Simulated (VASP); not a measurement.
The system is TaF3.

```xyz
4
Lattice="3.9012 0.0000 0.0000 0.0000 3.9012 0.0000 0.0000 0.0000 3.9012" Properties=species:S:1:pos:R:3 pbc="T T T"
Ta    0.0000    0.0000    0.0000
F     0.0000    0.0000    1.9506
F     0.0000    1.9506    0.0000
F     1.9506    0.0000    0.0000
```

Base run:

* Program: VASP 6.6.1
* Functional: PBE
* Potentials or basis: VASP PAW PBE potentials, release 64 (Ta_pv, F)
* Cutoff: 520 eV
* k mesh: 7 × 7 × 7
* Occupations: fermi-dirac, width 0.05 eV
* Spin: no spin polarisation

Its results: band gap on the k mesh none (metal or under the smearing width); pressure 26.2 GPa.

Question: The run is repeated on the same cell with these changes: functional from PBE to PBEsol; hubbard terms from none to Ta d U = 2.0 eV. What comes out?

Answer: Band gap on the k mesh none (metal or under the smearing width); pressure 23.5 GPa.

Several settings changed at once, so the effect can't be laid on one alone.

Caveats: so large a pressure means that the cell lies far from this level's equilibrium, or that cutoff or potentials fall short (some runs); the PAW data sets were made with another functional, which shifts forces and pressure a little (some runs); U without spin polarisation on a metal has little footing (some runs).

Wall times with 4 atoms in the input: PBE single point, 22 s; PBEsol+U single point, 24 s. They ran on one MPI rank of Intel Xeon Platinum 8488C (Sapphire Rapids). Launch command: `mpirun -np 1 vasp_std > vasp.out`. This isn't a like-for-like benchmark. The hosts were shared, so the times are rough.
